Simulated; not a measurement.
Density of states of Te2Au (P-3m1, a = 4.224 Å, b = 4.224 Å, c = 5.180 Å, α = 90.00°, β = 90.00°, γ = 120.00°), in states per eV and primitive cell, averaged over bins of 0.4 eV. The calculation used DFT PBE, scalar-relativistic, plane waves, PAW.

Settings: cutoff 420 eV, Γ-centred mesh 12×12×8 on the computed 3-atom cell, Gaussian smearing of 0.10 eV; no spin polarisation.

The cell is relaxed at this level. The states (both spins) are summed by tetrahedra on a 18×18×12 mesh at the self-consistent density. Energies are bin centres; the table starts no lower than −8 eV and ends at 6 eV, or lower where the solved bands end.

It is a metal at this level.

| E − E_F (eV) | total | Te 5p | Au 5d | Au 6s | Te 5s |
| --- | --- | --- | --- | --- | --- |
| -6.25 | 0.87 | 0.49 | 0.19 | 0.17 | 0.01 |
| -5.85 | 3.36 | 1.69 | 1.21 | 0.39 | 0.06 |
| -5.45 | 5.74 | 2.10 | 3.45 | 0.11 | 0.05 |
| -5.05 | 4.44 | 1.27 | 2.87 | 0.14 | 0.12 |
| -4.65 | 5.26 | 0.73 | 4.21 | 0.14 | 0.15 |
| -4.25 | 7.34 | 0.49 | 6.56 | 0.17 | 0.09 |
| -3.85 | 3.19 | 0.73 | 2.01 | 0.31 | 0.13 |
| -3.45 | 1.76 | 0.86 | 0.70 | 0.11 | 0.06 |
| -3.05 | 2.04 | 1.37 | 0.53 | 0.05 | 0.05 |
| -2.65 | 2.17 | 1.58 | 0.44 | 0.04 | 0.06 |
| -2.25 | 2.22 | 1.70 | 0.35 | 0.04 | 0.07 |
| -1.85 | 2.18 | 1.73 | 0.26 | 0.04 | 0.08 |
| -1.45 | 1.97 | 1.58 | 0.21 | 0.04 | 0.07 |
| -1.05 | 1.50 | 1.19 | 0.17 | 0.03 | 0.05 |
| -0.65 | 1.35 | 1.04 | 0.17 | 0.05 | 0.04 |
| -0.25 | 1.94 | 1.50 | 0.24 | 0.06 | 0.06 |
| 0.15 | 1.42 | 1.11 | 0.17 | 0.04 | 0.04 |
| 0.55 | 1.75 | 1.36 | 0.20 | 0.06 | 0.04 |
| 0.95 | 1.70 | 1.36 | 0.19 | 0.05 | 0.03 |
| 1.35 | 1.53 | 1.27 | 0.16 | 0.02 | 0.02 |
| 1.75 | 1.14 | 0.96 | 0.11 | 0.03 | 0.01 |
| 2.15 | 0.34 | 0.20 | 0.02 | 0.09 | 0.01 |
| 2.55 | 0.49 | 0.18 | 0.01 | 0.21 | 0.02 |
| 2.95 | 1.00 | 0.40 | 0.02 | 0.38 | 0.03 |
| 3.35 | 1.80 | 0.75 | 0.03 | 0.62 | 0.04 |
| 3.75 | 1.28 | 0.51 | 0.01 | 0.41 | 0.03 |
| 4.15 | 0.66 | 0.15 | 0.00 | 0.13 | 0.01 |
| 4.55 | 1.63 | 0.10 | 0.01 | 0.07 | 0.00 |
| 4.95 | 1.85 | 0.09 | 0.01 | 0.03 | 0.00 |
| 5.35 | 1.12 | 0.03 | 0.00 | 0.01 | 0.00 |
| 5.75 | 1.66 | 0.05 | 0.00 | 0.03 | 0.01 |

The columns after the total are the Löwdin projections on the occupied valence shells of the potentials. The rest of the total lies in shells that are empty in the free atom, which aren't projected, and between the atoms.

Spin-orbit coupling is left out, which matters for the bands of heavy elements.

Run times: 3 timed runs behind this needed 5.2 to 76 s of wall time each, on one thread of Arm Neoverse V1 (where recorded). Among them: PBE single point, 76 s. Launch command of the longest: `dft run input.yaml --threads 1 --pin off --max-ram 2560MiB --backend cpu --events-out ev --progress --plain --runs-dir out`. Some hosts were shared, so the times are rough. The program was a development build.
